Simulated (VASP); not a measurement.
Write the native input for VASP 6.6.1 that does the following.

```
Task                   : relaxation of cell and atoms
Functional             : LDA
Potentials or basis    : VASP PAW LDA potentials, release 64 (Sb, Ru_pv, Se)
Cutoff                 : 600 eV
k mesh                 : 6 × 4 × 6
Occupations            : gaussian, width 0.03 eV
Spin                   : no spin polarisation
Further INCAR settings : ALGO = Normal; EDIFF = 1e-06; IBRION = 2; EDIFFG = -0.01; NSW = 90; ISIF = 3
```

The structure of SbRuSe lies in POSCAR:

```
SbRuSe
1.0
    6.4334227716      0.0000000000      0.0000000000
    0.0000000000      6.3689950000      0.0000000000
   -2.5318387558      0.0000000000      5.9567978597
Sb Ru Se
4 4 4
Direct
    0.1444840000      0.3652590000      0.3767130000
    0.8555160000      0.8652590000      0.1232870000
    0.8555160000      0.6347410000      0.6232870000
    0.1444840000      0.1347410000      0.8767130000
    0.2873840000      0.9953800000      0.2999730000
    0.7126160000      0.4953800000      0.2000270000
    0.7126160000      0.0046200000      0.7000270000
    0.2873840000      0.5046200000      0.7999730000
    0.3488010000      0.6349020000      0.1806140000
    0.6511990000      0.1349020000      0.3193860000
    0.6511990000      0.3650980000      0.8193860000
    0.3488010000      0.8650980000      0.6806140000
```

The cell comes from a database or a generator and needn't be the stable form of this composition.

These files were run (other wordings do the same):

INCAR

```
PREC = Accurate
ENCUT = 600
EDIFF = 1E-6
ISMEAR = 0
SIGMA = 0.03
LREAL = False
LASPH = True
NELM = 80
ALGO = Normal
ISIF = 3
LWAVE = False
LCHARG = False
IBRION = 2
NSW = 90
EDIFFG = -0.01
KPAR = 4
```

KPOINTS

```
regular mesh
0
Gamma
  6 4 6
```

Potentials or basis: VASP PAW LDA potentials, release 64 (Sb, Ru_pv, Se).

Command:

```bash
$ cat potpaw_LDA.64/Sb/POTCAR potpaw_LDA.64/Ru_pv/POTCAR potpaw_LDA.64/Se/POTCAR > POTCAR
$ mpirun -np 4 vasp_std > vasp.out
```

Results of the run:

* Relaxed volume: 19.20 Å³/atom
* Relaxed cell: a = 6.316 Å, b = 6.250 Å, c = 6.353 Å, α = 90.00°, β = 113.27°, γ = 90.00°
* Space group after relaxing (to 0.05 Å): P2_1/c (No. 14)
* Energy gained by relaxing: 29.2 meV/atom
* Ionic steps: 14
* Pressure after relaxing: 0.0 GPa
* Largest force after relaxing: 0.008 eV/Å
* Band gap on the k mesh: 0.88 eV, indirect (least direct gap 1.08 eV)

Caveat: spin-orbit coupling is left out, which moves the levels of the heavy elements.

Wall time 21 min on 4 MPI ranks on Intel(R) Xeon(R) 6975P-C (Granite Rapids), on a shared host, peak memory 0.96 GiB a rank.
